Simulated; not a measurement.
# K₂TiSi₃O₉: field gradients at two levels of theory

Cell: a computed structure from the Materials Project (it need not be an observed phase), taken as it stands.

Space group R3:H (No. 146); a = 10.1687, c = 15.0195 Å, γ = 120.00°.

```csv
site,Wyckoff,site symmetry,x,y,z
K1,9b,1,0.1054,0.4360,0.6642
K4,3a,3.,0.0000,0.0000,0.4965
Ti5,3a,3.,0.0000,0.0000,0.2224
Ti6,3a,3.,0.0000,0.0000,0.7408
Si7,9b,1,0.0105,0.6090,0.4995
Si10,9b,1,0.2155,0.3183,0.3335
O13,9b,1,0.9528,0.8232,0.1471
O14,9b,1,0.7212,0.9691,0.4361
O16,9b,1,0.3374,0.3612,0.6050
O18,9b,1,0.1839,0.0764,0.6640
O19,9b,1,0.0951,0.1839,0.8155
O26,9b,1,0.8204,0.8742,0.3006
```

One atom of each set is listed; the run and its k-mesh use a cell of 30 atoms with edges of 7.72, 7.72, 7.72 Å.

First run. Computed with an electronic-structure code: DFT, PBE, plane waves and PAW, scalar-relativistic, 420 eV cutoff, Γ-centred 3×3×3 k-points, Fermi–Dirac smearing 0.02 eV.

```tsv
site	V_zz (10²¹ V/m²)	η
K1	-1.62	0.47
K4	-0.82	0.00
Ti5	0.76	0.00
Ti6	1.08	0.00
Si7	-2.45	0.25
Si10	-2.75	0.49
O13	5.48	0.39
O14	7.29	0.68
O16	7.14	0.63
O18	5.51	0.42
O19	5.39	0.37
O26	5.59	0.36
```

Second run. The same atoms and settings, except that the functional is r2SCAN and the cutoff is 500 eV.

Question: What does the second run give?

Answer: 

```json
{"site": "K1", "V_zz": "-1.69", "η": "0.46", "change of V_zz": "-0.07"}
{"site": "K4", "V_zz": "-0.74", "η": "0.00", "change of V_zz": "+0.08"}
{"site": "Ti5", "V_zz": "0.64", "η": "0.00", "change of V_zz": "-0.12"}
{"site": "Ti6", "V_zz": "0.97", "η": "0.00", "change of V_zz": "-0.11"}
{"site": "Si7", "V_zz": "-2.46", "η": "0.26", "change of V_zz": "-0.01"}
{"site": "Si10", "V_zz": "-2.77", "η": "0.50", "change of V_zz": "-0.02"}
{"site": "O13", "V_zz": "5.52", "η": "0.40", "change of V_zz": "+0.04"}
{"site": "O14", "V_zz": "7.23", "η": "0.67", "change of V_zz": "-0.06"}
{"site": "O16", "V_zz": "7.08", "η": "0.64", "change of V_zz": "-0.06"}
{"site": "O18", "V_zz": "5.54", "η": "0.45", "change of V_zz": "+0.03"}
{"site": "O19", "V_zz": "5.39", "η": "0.38", "change of V_zz": "0.00"}
{"site": "O26", "V_zz": "5.60", "η": "0.37", "change of V_zz": "+0.01"}
```

The largest change of V_zz is on Ti5, from 0.76 to 0.64. In per cent, |V_zz| changes by -9 to +4 on K, -15 to -10 on Ti, 0 to +1 on Si, -1 to +1 on O (all sites that start above 0.5).

For the second run: The largest force is 0.4 eV/Å, so the atoms aren't at the calculated equilibrium and relaxing them would move these values.

Cost: of two timed runs behind this (inputs of 30 atoms), the shorter took 96 s of wall time and the longer 2.4 min, on one thread of Arm Neoverse V1. Launch command: `dft run input.yaml --threads 1 --pin off --max-ram 2560MiB --backend cpu --events-out ev --progress --plain --runs-dir out`. The hosts were shared with other jobs. The program was a development build.
